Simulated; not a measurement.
Nb across functionals

```
Nb
1.0
     0.00000    2.11500    2.11500
     2.11500    0.00000    2.11500
     2.11500    2.11500    0.00000
Nb
1
Direct
  0.00000 0.00000 0.00000
```

The cell is COD entry 1534903, as deposited and not checked against the literature; nothing was relaxed.

One fixed cell is solved with several functionals by LAPW (all electrons), scalar-relativistically. A positive pressure means that the functional wants a larger cell.

Sampling and basis: a Γ-centred 13×13×13 k mesh, Fermi–Dirac smearing of 0.08 eV, basis error target 0.25 meV/atom, no spin polarisation.

```csv
setting,P (GPa),"lowest level at Γ above −25 eV, from the valence-band top or, without a gap, the Fermi level (eV)"
PBE,-1.11,-6.16
LDA,-10.28,-6.16
PBEsol,-6.65,-6.18
r²SCAN,-1.90,-6.55
```

Time and hardware: 4 timed runs behind this needed 7.3 to 9.4 s of wall time each, on one thread of Arm Neoverse V2 (where recorded). Some hosts were shared, and the program was a development build.
